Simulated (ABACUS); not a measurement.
SiRu in ABACUS: tuning ks solver

Crystal: SiRu.

```
CELL_PARAMETERS angstrom
2.91612 0.00000 0.00000
0.00000 2.91612 0.00000
0.00000 0.00000 2.91612
ATOMIC_POSITIONS crystal
Ru 0.98951 0.01287 0.97993
Si 0.50630 0.47439 0.49529
```

The cell comes from a database or a generator and needn't be the stable form of this composition.

The cell isn't the ideal one: atoms moved at random.

| Item | Value |
| --- | --- |
| Program | ABACUS 3.10.1 |
| Task | tuning run |
| Functional | RPBE |
| Potentials or basis | PseudoDojo NC SR 0.4.1 PBE standard |
| Cutoff | 1143 eV |
| Density cutoff | 4572 eV |
| Basis | plane waves |
| k mesh | 6 × 6 × 6 |
| Occupations | marzari-vanderbilt, width 0.1 eV |
| Spin | no spin polarisation |

These are the settings of the first run; the series varies ks solver, with any setting tied to it.

Hardware: 4 MPI ranks on Intel(R) Xeon(R) Platinum 8488C (Sapphire Rapids), with other jobs on the host.

```csv
ks solver,energy less the last converged row (meV/atom),SCF cycles,wall time (s)
dav,0.00,7,11
cg,0.00,11,21
dav_subspace,0.00,7,11
bpcg,0.00,7,27
```

Fastest here: dav_subspace (11 s), level within noise with dav; slowest of those that converged: bpcg (27 s). These are single runs, one after another on one machine, so differences under about a fifth mean little.
